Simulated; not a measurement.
**YHg under changes of volume**

One of the cells (24.918 Å³/atom); the others are scaled copies at fixed shape and fractional positions:

```xyz
2
Lattice="3.6800 0.0000 0.0000 0.0000 3.6800 0.0000 0.0000 0.0000 3.6800" Properties=species:S:1:pos:R:3 pbc="T T T"
Hg    0.0000    0.0000    0.0000
Y     1.8400    1.8400    1.8400
```

- Program: an electronic-structure code
- Functional: PBE
- Potentials or basis: built-in PAW
- Cutoff: 420 eV (not typed: the program's choice for these potentials)
- k mesh: 7 × 7 × 7
- Occupations: fermi-dirac, width 0.05 eV
- Spin: no spin polarisation

```csv
volume (Å³/atom),energy over the lowest point (meV/atom),pressure (GPa)
23.423,?,?
23.921,34.75,6.2
24.420,18.47,4.3
24.918,7.62,2.7
25.416,1.62,1.2
25.915,0.00,-0.1
26.413,2.32,-1.3
```

Question: What does the run at 23.423 Å³/atom give?

Answer: Energy over the lowest point 57.08 meV/atom; pressure 8.2 GPa.

Worked out: A Birch-Murnaghan fit of order 3 (a polynomial in V^(-2/3)) to the other rows has its minimum at 25.86 Å³/atom with B0 = V·E''(V) = 66 GPa and B' = 4.4. It gives 57.00 meV/atom at 23.423 Å³/atom, against the run's 57.08, and -dE/dV = 8.2 GPa, against 8.2.

Energies are extrapolated to zero smearing.

Time and hardware: 7 timed runs behind this (PBE single point; inputs of 2 atoms) took 0.76 to 1 s of wall time each (median 0.93 s), on 2 threads of Arm Neoverse V1. Launch command: `dft run input.yaml --threads 2 --pin off --max-ram 5120MiB --backend cpu --events-out ev --progress --plain --runs-dir out`. The hosts were shared, and the program was a development build.
